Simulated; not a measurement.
**MgTe: a single-point run**

Aim: a sound single-point run of MgTe. The structure is shown as the input types it.

Program: an electronic-structure code. Level of theory: DFT, r2SCAN, all-electron LAPW, scalar-relativistic; levels and slopes on a fine mesh, independent-particle optical spectra. These are calculated values, not measurements.

1 further run of the same task is left out (it didn't finish).

### Step 1. Starting point

It takes space group P6_3mc (No. 186, hexagonal). The conventional cell has a = 4.577 Å, b = 4.577 Å, c = 7.454 Å, α = 90.00°, β = 90.00°, γ = 120.00°. Mg (site symmetry 3m) is surrounded by 4 Te at 2.80 Å. Te (site symmetry 3m) is surrounded by 4 Mg at 2.80 Å.

As a file:

```cif
data_structure
_symmetry_space_group_name_H-M 'P 1'
_symmetry_Int_Tables_number 1
_cell_length_a 4.5769
_cell_length_b 4.5769
_cell_length_c 7.4537
_cell_angle_alpha 90.000
_cell_angle_beta 90.000
_cell_angle_gamma 120.000
_cell_volume 135.22
loop_
_atom_site_label
_atom_site_type_symbol
_atom_site_fract_x
_atom_site_fract_y
_atom_site_fract_z
_atom_site_occupancy
Mg1 Mg 0.33333 0.66667 0.00438 1
Mg2 Mg 0.66667 0.33333 0.50438 1
Te1 Te 0.33333 0.66667 0.38062 1
Te2 Te 0.66667 0.33333 0.88062 1
```

### Step 2. The calculation

File input.yaml:

```yaml
crystal:
  lattice:
    - [4.57685797821, 0.0, 0.0]
    - [-2.28842898911, 3.96367527864, 0.0]
    - [0.0, 0.0, 7.45372988869]
  atoms:
    - { symbol: Mg, position: [0.333333333333, 0.666666666667, 0.004383763016] }
    - { symbol: Mg, position: [0.666666666667, 0.333333333333, 0.504383763016] }
    - { symbol: Te, position: [0.333333333333, 0.666666666667, 0.380616236984] }
    - { symbol: Te, position: [0.666666666667, 0.333333333333, 0.880616236984] }
kpoints:
  mp_grid: { grid: [1, 1, 1] }
scf:
  occupations: { method: fixed }
  max_iter: 80
hamiltonian:
  xc: r2scan
  pseudopotentials: { kind: all_electron, lapw: { basis_error: 0.001 } }
output:
  forces: true
  stress: true
  eigenvalues: true
  eigenstates:
    nscf_kmesh: { grid: [8, 8, 6] }
    de_dk: true
    e_range: [-9, 13.16239173282]
  optics:
    e_range: [0, 20]
    de: 0.2
    sigma: 0.15
    bands: { spectra_wanted_up_to: 20 }
    nscf_kmesh: { grid: [8, 8, 6] }
checkpoint:
  write: ck
  write_wavefunctions: false
```

Command:

```
$ dft run input.yaml --threads 2 --pin off --max-ram 6144MiB --backend cpu --events-out ev --progress --plain --runs-dir out
```

**Question.** How will this run end, and is anything wrong with its input?

The program finished normally. That alone doesn't make the input a sound one.

The suspect setting: kpoints.mp_grid.grid is [1, 1, 1]. The zone is sampled at a single point, which suits only large cells or molecules.

The test: set kpoints.mp_grid.grid to [6, 6, 4].

Time and hardware: of two timed runs behind this (inputs of 4 atoms), the shorter took 63 s of wall time and the longer 78 s, on 2 threads of Arm Neoverse V2. For example: r2SCAN band structure, 78 s. The hosts were shared, so the times are rough. The program was a development build.
